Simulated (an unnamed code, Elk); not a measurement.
## NaI (Fm-3m): two all-electron programs compared

```
Na I
1.0
     0.00000    3.23640    3.23640
     3.23640    0.00000    3.23640
     3.23640    3.23640    0.00000
Na I
1 1
Direct
  0.00000 0.00000 0.00000
  0.50000 0.50000 0.50000
```

Cell and positions are as listed in the database, not relaxed. Both programs use LDA, scalar-relativistic bands, a 6×6×6 mesh for the density and a 12×12×12 mesh for the levels. Elk 11.2.3 with local patches: APW+lo, RKmax 7.5, extra and conduction local orbitals on the fine mesh. The unnamed code: LAPW with a basis error target of 1 meV/atom.

Question: Elk gives a gap of 3.333 eV and a least direct gap of 3.333 eV on the mesh. What does the unnamed code give?

Answer: 3.332 and 3.332 eV: differences of -1 and -1 meV.

Question: How do the interband spectra along x compare, as means of ε₂ over windows of 3 eV (independent particles; Gaussian lines of σ = 0.15 eV in the unnamed code, Lorentzian lines of half width 0.19 eV in Elk)?

Answer: 

```csv
window (eV),Elk,unnamed code,unnamed code/Elk
3 to 6,2.72,2.86,1.05
6 to 9,5.13,5.41,1.06
9 to 12,1.38,1.28,0.93
12 to 15,0.60,0.58,0.96
15 to 18,0.40,0.39,0.97
18 to 21,0.17,0.16,0.92
21 to 24,0.09,0.08,–
```

Lorentzian tails move some weight between windows, most of all next to a gap or a strong peak.

Question: How do the band masses at Γ compare (mₑ, negative for holes; Cartesian directions; Elk from fits to levels on short lines; the unnamed code from band slopes)?

Answer: 

```json
{"side": "valence", "direction": "100", "branch from the edge": "3", "Elk": "-0.353", "unnamed code": "-0.352"}
{"side": "valence", "direction": "100", "branch from the edge": "2", "Elk": "-1.58", "unnamed code": "-1.58"}
{"side": "valence", "direction": "100", "branch from the edge": "1", "Elk": "-1.58", "unnamed code": "-1.58"}
{"side": "conduction", "direction": "100", "branch from the edge": "1", "Elk": "0.253", "unnamed code": "0.253"}
{"side": "valence", "direction": "110", "branch from the edge": "3", "Elk": "-0.298", "unnamed code": "-0.298"}
{"side": "valence", "direction": "110", "branch from the edge": "2", "Elk": "-1.58", "unnamed code": "-1.58"}
{"side": "valence", "direction": "110", "branch from the edge": "1", "Elk": "-8.68", "unnamed code": "-8.7"}
{"side": "conduction", "direction": "110", "branch from the edge": "1", "Elk": "0.253", "unnamed code": "0.253"}
{"side": "valence", "direction": "111", "branch from the edge": "3", "Elk": "-0.284", "unnamed code": "-0.283"}
{"side": "valence", "direction": "111", "branch from the edge": "2", "Elk": "-3.48", "unnamed code": "-3.48"}
{"side": "valence", "direction": "111", "branch from the edge": "1", "Elk": "-3.48", "unnamed code": "-3.48"}
{"side": "conduction", "direction": "111", "branch from the edge": "1", "Elk": "0.253", "unnamed code": "0.253"}
```

Known limits: no spin-orbit coupling on heavy atoms; semilocal gaps are low, and what follows the gap (onsets, screening, light masses) shifts with it; without spin-orbit coupling, bands that meet at the valence top are not the light and heavy holes of experiment.

Cost (inputs of 2 atoms), wall time on one thread of Arm Neoverse V2 or Intel Xeon 6975P-C (Granite Rapids): LDA band structure in the unnamed code, 50 s. The hosts were shared, so the times are rough. The unnamed code was a development build.
